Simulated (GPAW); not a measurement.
The system is C.

```
C
1.0
     2.12732   -1.22828    0.00000
     2.12732    1.22828    0.00000
    -1.37907    0.00000    3.50283
C
2
Direct
  0.16664 0.16664 0.99991
  0.83336 0.83336 0.00009
```

This is a stacking variant of graphite.

```yaml
Program: GPAW 26.7.0
Task: relaxation of cell and atoms
Functional: PBEsol
Dispersion: D4
Potentials_or_basis: PAW data sets generated in the run's folder for this functional
Cutoff: 800 eV
Basis: pw
k_mesh: 9 × 9 × 6
Occupations: fermi-dirac, width 0.05 eV
Spin: no spin polarisation
```

At the start: pressure -0.9 GPa; volume 9.15 Å³/atom.

How do energy, volume and symmetry change on relaxing?

Over 7 steps the energy falls by 3.7 meV/atom and the volume is 8.42 Å³/atom (-8.0 %); space group R-3m (No. 166, to 0.05 Å).

Step by step:
```csv
step,energy change (eV),largest force (eV/Å),pressure (GPa),volume (Å³)
1,0.0000,0.0190,-0.90,18.31
2,-0.0002,0.0101,-0.82,18.29
3,-0.0038,0.2197,1.38,17.51
4,-0.0048,0.2467,1.68,17.16
5,-0.0060,0.1588,1.10,16.73
6,-0.0071,0.0714,0.07,16.80
7,-0.0074,0.0196,-0.17,16.84
```

Final structure:
```
CELL_PARAMETERS angstrom
2.12704 -1.22775 -0.00356
2.12704 1.22775 -0.00356
-1.38477 0.00000 3.22736
ATOMIC_POSITIONS crystal
C 0.16652 0.16652 0.99945
C 0.83348 0.83348 0.00055
```

Caveat: the real-space grid changes only in steps as the cell moves.

Run time: the PBEsol+D4 cell relaxation behind this (2 atoms in its input) took 3 min of wall time on one thread of Arm Neoverse V1. The host was shared, so the time is rough.
